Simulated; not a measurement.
# TiSi: the effect of functional

The system is TiSi.

```
CELL_PARAMETERS angstrom
1.81618 -2.11762 0.00000
1.81618 2.11762 0.00000
0.00000 0.00000 3.80393
ATOMIC_POSITIONS crystal
Ti 0.50000 0.50000 0.00000
Si 0.00000 0.00000 0.50000
```

The cell comes from a database or a generator and needn't be the stable form of this composition.

Alike in all runs:

| Property | Result |
| --- | --- |
| Program | unnamed code |
| Task | band structure |
| Potentials or basis | all-electron LAPW, scalar-relativistic |
| Basis error allowed | 0.001 eV/atom |
| k mesh | 10 × 10 × 7 |
| Occupations | fermi-dirac, width 0.05 eV |
| Spin | no spin polarisation |

Q: One run gave: pressure -4.3 GPa. Which functional did it use?
A. r2SCAN
B. LDA
C. PBEsol

A: C.

| functional | cutoff | pressure (GPa) |
| --- | --- | --- |
| PBEsol | 239 eV (chosen from the basis error) | -4.3 |
| LDA | 239 eV (chosen from the basis error) | -7.8 |
| r2SCAN | 240 eV (chosen from the basis error) | -1.9 |

Wall-clock times with 2 atoms in the input: PBEsol band structure, 12 s; LDA band structure, 12 s; r2SCAN band structure, 17 s. They ran on one thread of Intel Xeon Platinum 8488C (Sapphire Rapids). This isn't a like-for-like benchmark. The hosts were shared, so the times are rough. The program was a development build.
